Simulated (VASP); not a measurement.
Here is a VASP 6.6.1 calculation.

File INCAR:

```
ALGO = Normal ; EDIFF = 1E-6
EDIFFG = -0.04 ; ENCUT = 600
GGA = PE ; IBRION = 2
ISIF = 3 ; ISMEAR = 0
LASPH = T ; LCHARG = F
LREAL = F ; LWAVE = F
NELM = 100 ; NSW = 60
PREC = Accurate ; SIGMA = 0.1
```

Contents of KPOINTS:

```
k-points
0
Gamma
  4 4 4
```

Contents of POSCAR:

```
GeSe2
1.0
   -2.7536500000      2.7536500000      4.9687000000
    2.7536500000     -2.7536500000      4.9687000000
    2.7536500000      2.7536500000     -4.9687000000
Ge Se
2 4
Direct
    0.5000000000      0.5000000000      0.0000000000
    0.2500000000      0.7500000000      0.5000000000
    0.3882000000      0.8944000000      0.0262000000
    0.1056000000      0.1318000000      0.4938000000
    0.8682000000      0.3620000000      0.9738000000
    0.6380000000      0.6118000000      0.5062000000
```

Potentials or basis: VASP PAW PBE potentials, release 64 (Ge_d, Se).

The run is started by

```bash
$ cat potpaw_PBE.64/Ge_d/POTCAR potpaw_PBE.64/Se/POTCAR > POTCAR
$ mpirun -np 1 vasp_std > vasp.out
```

(1) What does it give for the space group after relaxing (to 0.05 Å)?

(2) Predict the band gap on the k mesh.

Answers

(1) I-42d (No. 122).

(2) 1.63 eV, indirect (least direct gap 1.67 eV).

The PBE cell relaxation behind this (6 atoms in its input) took 13 min of wall time on one MPI rank of AMD EPYC 9R45 (Zen 5). The host was shared, so the time is rough.
